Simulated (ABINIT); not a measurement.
# AlAs (F-43m) in ABINIT: notebook

Runs on AlAs. Level: PBEsol. Tasks: relaxation of cell and atoms, single point.

Program: ABINIT 10.8.3 (patched build). These are calculated values, not measurements. Logs are shortened: lines on timing, memory, paths and dates and some standing lists are left out, and cuts for length are marked. The log counts tension as positive stress, the text compression.

## Step 1: Starting point

It takes space group F-43m (No. 216, cubic). The conventional cell has a = 5.661 Å, b = 5.661 Å, c = 5.661 Å, α = 90.00°, β = 90.00°, γ = 90.00°. As (site symmetry -43m) is surrounded by 4 Al at 2.45 Å. Al (site symmetry -43m) has 4 As at 2.45 Å as nearest neighbours.

## Step 2: Relaxation of cell and atoms, PBEsol

File run.abi:

```
# Pseudopotentials
pp_dirpath "./"
pseudos "As.upf, Al.upf"

# Structure
acell 3*1.0 Angstrom
rprim
     0.0000000000     2.8304000000     2.8304000000
     2.8304000000     0.0000000000     2.8304000000
     2.8304000000     2.8304000000     0.0000000000
ntypat 2
znucl 33 13
natom 2
typat 1 2
chkprim 0
chksymtnons 0
tolsym 1.0e-6
xred
            3/4            3/4            3/4
            0.0            0.0            0.0

# Plane-wave basis
ecut 1034.032677 eV
ecutsm 0.5

# k points
kptopt 1
ngkpt 6 6 6
nshiftk 1
shiftk 0.0 0.0 0.0

# Exchange and correlation
ixc -116133

# Bands and occupations
nband 13
occopt 3
tsmear 0.00183747

# SCF cycle
nstep 80
tolvrs 1.0e-12

# Output
iomode 3
prteig 0
prtebands 0
prtwf 0
prtden 0

# Relaxation
ionmov 22
optcell 2
ntime 50
tolmxf 2.0e-5
dilatmx 1.08
```

Potentials or basis: PseudoDojo NC SR PBEsol v0.4.1 standard.

Launch:

```
abinit run.abi > log 2>&1
```

run.abo:

```text
.Version 10.8.3 of ABINIT
 Symmetries : space group F-4 3 m (#216); Bravais cF (face-center cubic)
================================================================================
 Values of the parameters that define the memory need of the present run
     intxc =       0    ionmov =      22      iscf =       7    lmnmax =       6
     lnmax =       6     mgfft =      48  mpssoang =       3    mqgrid =    3001
     natom =       2  nloc_mem =       1    nspden =       1   nspinor =       1
    nsppol =       1      nsym =      24    n1xccc =    2501    ntypat =       2
    occopt =       3   xclevel =       2
       mpw =        4333          nfft =      110592          nkpt =          16
================================================================================
================================================================================

--------------------------------------------------------------------------------
------------- Echo of variables that govern the present computation ------------
--------------------------------------------------------------------------------
 -outvars: echo values of preprocessed input variables --------
            acell      1.8897261259E+00  1.8897261259E+00  1.8897261259E+00 Bohr
              amu      7.49215900E+01  2.69815390E+01
          chkprim           0
      chksymtnons           0
          dilatmx      1.08000000E+00
             ecut      3.80000000E+01 Hartree
           ecutsm      5.00000000E-01 Hartree
           ionmov          22
              ixc     -116133
         kptrlatt        6    0    0      0    6    0      0    0    6
          kptrlen      4.53850618E+01
            natom           2
            nband          13
            ngfft          48      48      48
             nkpt          16
            nstep          80
             nsym          24
            ntime          50
           ntypat           2
           occopt           3
          optcell           2
           prtden           0
        prtebands           0
           prteig           0
            prtwf           0
            rprim      0.0000000000E+00  2.8304000000E+00  2.8304000000E+00
                       2.8304000000E+00  0.0000000000E+00  2.8304000000E+00
                       2.8304000000E+00  2.8304000000E+00  0.0000000000E+00
          spgroup         216
           tolmxf      2.00000000E-05
           tolsym      1.00000000E-06
           tolvrs      1.00000000E-12
           tsmear      1.83747000E-03 Hartree
            typat      1  2
           xangst      4.2456000000E+00  4.2456000000E+00  4.2456000000E+00
                       0.0000000000E+00  0.0000000000E+00  0.0000000000E+00
            xcart      8.0230212402E+00  8.0230212402E+00  8.0230212402E+00
                       0.0000000000E+00  0.0000000000E+00  0.0000000000E+00
             xred      7.5000000000E-01  7.5000000000E-01  7.5000000000E-01
                       0.0000000000E+00  0.0000000000E+00  0.0000000000E+00
            znucl       33.00000   13.00000

================================================================================

 chkinp: Checking input parameters for consistency.

================================================================================
== DATASET  1 ==================================================================

--- !DatasetInfo
iteration_state: {dtset: 1, }
dimensions: {natom: 2, nkpt: 16, mband: 13, nsppol: 1, nspinor: 1, nspden: 1, mpw: 4333, }
cutoff_energies: {ecut:  38.0, pawecutdg:  -1.0, }
electrons: {nelect:   1.80000000E+01, charge:   0.00000000E+00, occopt:   3.00000000E+00, tsmear:   1.83747000E-03, }
meta: {optdriver: 0, ionmov: 22, optcell: 2, iscf: 7, paral_kgb: 0, }
...

 Real(R)+Recip(G) space primitive vectors, cartesian coordinates (Bohr,Bohr^-1):
 R(1)=  0.0000000  5.3486808  5.3486808  G(1)= -0.0934810  0.0934810  0.0934810
 R(2)=  5.3486808  0.0000000  5.3486808  G(2)=  0.0934810 -0.0934810  0.0934810
 R(3)=  5.3486808  5.3486808  0.0000000  G(3)=  0.0934810  0.0934810 -0.0934810
 Unit cell volume ucvol=  3.0603426E+02 bohr^3
 Angles (23,13,12)=  6.00000000E+01  6.00000000E+01  6.00000000E+01 degrees

 getcut: wavevector=  0.0000  0.0000  0.0000  ngfft=  48  48  48
         ecut(hartree)=     44.323   => boxcut(ratio)=   2.11738

--- Pseudopotential description ------------------------------------------------
- pspini: atom type   1  psp file is ./As.upf
  33.00000  15.00000  180301                  znucl, zion, pspdat
12 -116133 2 -1 1342                          pspcod,pspxc,lmax,lloc,mmax
     nproj     2     2     2

- pspini: atom type   2  psp file is ./Al.upf
  13.00000   3.00000  180301                  znucl, zion, pspdat
12 -116133 2 -1 1876                          pspcod,pspxc,lmax,lloc,mmax
     nproj     2     2     2

   5.30579635E+02                                ecore*ucvol(ha*bohr**3)
--------------------------------------------------------------------------------

================================================================================

=== [ionmov=22] Limited-memory Broyden-Fletcher-Goldfarb-Shanno method
================================================================================

--- Iteration: ( 1/50) Internal Cycle: (1/1)
--------------------------------------------------------------------------------

---SELF-CONSISTENT-FIELD CONVERGENCE--------------------------------------------

--- !BeginCycle
iteration_state: {dtset: 1, itime: 1, icycle: 1, }
solver: {iscf: 7, nstep: 80, nline: 4, wfoptalg: 0, }
tolerances: {tolvrs: 1.00E-12, }
...

     iter   Etot(hartree)      deltaE(h)  residm     vres2
 ETOT  1  -106.75627523630    -1.068E+02 1.645E+00 1.299E+02
 ETOT  2  -108.23787942881    -1.482E+00 6.145E-02 4.124E+02
 ETOT  3  -108.27237817935    -3.450E-02 6.772E-03 1.037E+02
 ETOT  4  -108.28412568221    -1.175E-02 3.024E-03 6.350E-02
 ETOT  5  -108.28413661637    -1.093E-05 2.870E-03 5.099E-03
 ETOT  6  -108.28413657605     4.032E-08 4.604E-03 4.101E-03
 ETOT  7  -108.28413696520    -3.892E-07 4.006E-04 3.601E-04
 ETOT  8  -108.28413700466    -3.946E-08 1.002E-03 1.204E-07
 ETOT  9  -108.28413700463     2.974E-11 1.782E-04 3.693E-07
 ETOT 10  -108.28413700468    -4.984E-11 1.627E-04 5.230E-11
 ETOT 11  -108.28413700467     5.826E-12 2.574E-05 6.358E-13
[... 344 lines left out ...]
 Gradient of E wrt nuclear positions in reduced coordinates (gred)
  0.00000000000000E+00  0.00000000000000E+00  0.00000000000000E+00
  0.00000000000000E+00  0.00000000000000E+00  0.00000000000000E+00
 Scale of Primitive Cell (acell) [bohr]
  7.58133482394904E+00  7.58133482394904E+00  7.58133482394904E+00
 Real space primitive translations (rprimd) [bohr]
  0.00000000000000E+00  5.36081326446008E+00  5.36081326446008E+00
  5.36081326446008E+00  0.00000000000000E+00  5.36081326446008E+00
  5.36081326446008E+00  5.36081326446008E+00  0.00000000000000E+00
 Unitary Cell Volume (ucvol) [Bohr^3]=  3.08121521847465E+02
 Angles (23,13,12)= [degrees]
  6.00000000000000E+01  6.00000000000000E+01  6.00000000000000E+01
 Lengths [Bohr]
  7.58133482394904E+00  7.58133482394904E+00  7.58133482394904E+00
 Stress tensor in cartesian coordinates (strten) [Ha/bohr^3]
 -1.31958237083001E-07  0.00000000000000E+00  0.00000000000000E+00
  0.00000000000000E+00 -1.31958237082133E-07  0.00000000000000E+00
  0.00000000000000E+00  0.00000000000000E+00 -1.31958237083868E-07
 Total energy (etotal) [Ha]= -1.08284154173840E+02

 Difference of energy with previous step (new-old):
           Absolute (Ha)=-7.86609E-08
           Relative     =-7.26430E-10

 At Broyd/MD step   4, gradients are converged :
  max grad (force/stress) = 1.3196E-05 < tolmxf= 2.0000E-05 ha/bohr (free atoms)

================================================================================

 ----iterations are completed or convergence reached----

 Mean square residual over all n,k,spin=   18.652E-13; max=  38.569E-11
 reduced coordinates (array xred) for    2 atoms
       0.750000000000      0.750000000000      0.750000000000
       0.000000000000      0.000000000000     -0.000000000000
 rms dE/dt=  0.0000E+00; max dE/dt=  0.0000E+00; dE/dt below (all hartree)
    1       0.000000000000      0.000000000000      0.000000000000
    2       0.000000000000      0.000000000000      0.000000000000

 cartesian coordinates (angstrom) at end:
    1      4.25523031430139     4.25523031430139     4.25523031430139
    2      0.00000000000000     0.00000000000000     0.00000000000000

 cartesian forces (hartree/bohr) at end:
    1     -0.00000000000000    -0.00000000000000    -0.00000000000000
    2     -0.00000000000000    -0.00000000000000    -0.00000000000000
 frms,max,avg= 0.0000000E+00 0.0000000E+00   0.000E+00  0.000E+00  0.000E+00 h/b

 cartesian forces (eV/Angstrom) at end:
    1     -0.00000000000000    -0.00000000000000    -0.00000000000000
    2     -0.00000000000000    -0.00000000000000    -0.00000000000000
 frms,max,avg= 0.0000000E+00 0.0000000E+00   0.000E+00  0.000E+00  0.000E+00 e/A
 length scales=  7.581334823949  7.581334823949  7.581334823949 bohr
              =  4.011869614337  4.011869614337  4.011869614337 angstroms
 Fermi (or HOMO) energy (hartree) =   0.16168   Average Vxc (hartree)=  -0.34661
 Eigenvalues (hartree) for nkpt=  16  k points:
 kpt#   1, nband= 13, wtk=  0.00463, kpt=  0.0000  0.0000  0.0000 (reduced coord)
  -1.12954   -1.12954   -1.12954   -1.12912   -1.12912   -0.29860    0.13715    0.13715
   0.13715    0.20686    0.29346    0.29346    0.29346
      occupation numbers for kpt#   1
   2.00000    2.00000    2.00000    2.00000    2.00000    2.00000    2.00000    2.00000
   2.00000    0.00000    0.00000    0.00000    0.00000
 prteigrs : prtvol=0 or 1, do not print more k-points.

--- !EnergyTerms
iteration_state     : {dtset: 1, itime: 4, icycle: 1, }
comment             : Components of total free energy in Hartree
kinetic             :  7.69396426426596E+01
hartree             :  3.75073970616472E+01
xc                  : -2.45938379975237E+01
Ewald energy        : -5.33982395094897E+01
psp_core            :  1.72198174367919E+00
local_psp           : -9.47216783102841E+01
non_local_psp       : -5.17394198021014E+01
internal            : -1.08284154171413E+02
'-kT*entropy'       : -2.42690378723164E-09
total_energy        : -1.08284154173840E+02
total_energy_eV     : -2.94656194354371E+03
band_energy         : -1.15683173937000E+01
...

 Cartesian components of stress tensor (hartree/bohr^3)
  sigma(1 1)= -1.31958237E-07  sigma(3 2)=  0.00000000E+00
  sigma(2 2)= -1.31958237E-07  sigma(3 1)=  0.00000000E+00
  sigma(3 3)= -1.31958237E-07  sigma(2 1)=  0.00000000E+00

-Cartesian components of stress tensor (GPa)         [Pressure=  3.8823E-03 GPa]
- sigma(1 1)= -3.88234537E-03  sigma(3 2)=  0.00000000E+00
- sigma(2 2)= -3.88234537E-03  sigma(3 1)=  0.00000000E+00
- sigma(3 3)= -3.88234537E-03  sigma(2 1)=  0.00000000E+00

== END DATASET(S) ==============================================================
================================================================================

 -outvars: echo values of variables after computation  --------
            acell      7.5813348239E+00  7.5813348239E+00  7.5813348239E+00 Bohr
           etotal     -1.0828415417E+02
            fcart     -0.0000000000E+00 -0.0000000000E+00 -0.0000000000E+00
                      -0.0000000000E+00 -0.0000000000E+00 -0.0000000000E+00
            rprim      0.0000000000E+00  7.0710678119E-01  7.0710678119E-01
                       7.0710678119E-01  0.0000000000E+00  7.0710678119E-01
                       7.0710678119E-01  7.0710678119E-01  0.0000000000E+00
           strten     -1.3195823708E-07 -1.3195823708E-07 -1.3195823708E-07
                       0.0000000000E+00  0.0000000000E+00  0.0000000000E+00
           xangst      4.2552303143E+00  4.2552303143E+00  4.2552303143E+00
                       7.6869599371E-44  7.6869599371E-44  3.4195819787E-27
             xred      7.5000000000E-01  7.5000000000E-01  7.5000000000E-01
                       6.0271390608E-28  6.0271390608E-28 -6.0271390608E-28
 Calculation completed.
```

Run time: 98 s. Hardware: 1 thread of Arm Neoverse V2, shared host; peak memory 0.1 GiB.

Results:

- Free energy: -2946.5619 eV
- Relaxed volume: 22.83 Å³/atom
- Relaxed cell: a = 4.012 Å, b = 4.012 Å, c = 4.012 Å, α = 60.00°, β = 60.00°, γ = 60.00°
- Space group after relaxing (to 0.05 Å): F-43m (No. 216)
- Energy gained by relaxing: 0.2 meV/atom
- Ionic steps: 4
- Pressure after relaxing: 0.0 GPa
- Band gap on the k mesh: 1.33 eV, indirect (least direct gap 1.90 eV)

The path:
```tsv
step	energy change (eV)	largest force (eV/Å)	pressure (GPa)	volume (Å³)
1	0.0000	0.0000	0.51	45.35
2	-0.0002	0.0000	0.38	45.42
3	-0.0005	0.0000	0.03	45.64
4	-0.0005	0.0000	0.00	45.66
```

Final structure:
```
As Al
1.0
     0.00000    2.83682    2.83682
     2.83682    0.00000    2.83682
     2.83682    2.83682    0.00000
As Al
1 1
Cartesian
  4.2552 4.2552 4.2552
  0.0000 0.0000 0.0000
```

A k mesh can miss the band edges. Zero-point motion and thermal expansion aren't in these numbers.

## Step 3: Single point, PBEsol (cell relaxed)

File run.abi:

```
# Pseudopotentials
pp_dirpath "./"
pseudos "As.upf, Al.upf"

# Structure
acell 7.5813348201 7.5813348201 7.5813348201
rprim
     0.0000000000     0.7071067812     0.7071067812
     0.7071067812     0.0000000000     0.7071067812
     0.7071067812     0.7071067812     0.0000000000
ntypat 2
znucl 33 13
natom 2
typat 1 2
xred
     0.7500000000     0.7500000000     0.7500000000
     0.0000000000     0.0000000000     0.0000000000
chkprim 0
chksymtnons 0
tolsym 1.0e-6

# Plane-wave basis
ecut 1034.032677 eV

# k points
kptopt 1
ngkpt 6 6 6
nshiftk 1
shiftk 0.0 0.0 0.0

# Exchange and correlation
ixc -116133

# Bands and occupations
nband 13
occopt 3
tsmear 0.05 eV

# SCF cycle
nstep 100
tolvrs 1.0e-10

# Output
iomode 3
prtwf 0
prtden 0
prteig 0
prtebands 0
enunit 2
```

Potentials or basis: PseudoDojo NC SR PBEsol v0.4.1 standard.

Launch:

```
abinit run.abi > log 2>&1
```

Run time: 23 s. Hardware: 1 thread of Arm Neoverse V2, shared host; peak memory 0.09 GiB.

The run converged. Its results:

```
Free energy                                           : -2946.5642 eV
Pressure                                              : -0.8 GPa
Band gap on the k mesh                                : 1.33 eV, indirect (least direct gap 1.90 eV)
Valence electrons inside the program's atomic spheres : As 12.42; Al 0.89
```

Levels at points of the mesh, in eV from the valence-band top:
```csv
k point,band 6,band 7,band 8,band 9,band 10,band 11,band 12,band 13
"(0.00, 0.00, 0.00)",-11.86,0.00,0.00,0.00,1.90,4.25,4.25,4.25
"(0.50, 0.00, 0.00)",-10.45,-5.57,-0.82,-0.82,2.05,4.63,4.63,7.57
"(0.50, 0.50, 0.00)",-9.91,-5.42,-2.17,-2.17,1.33,2.22,10.21,10.21
```

A k mesh can miss the band edges.
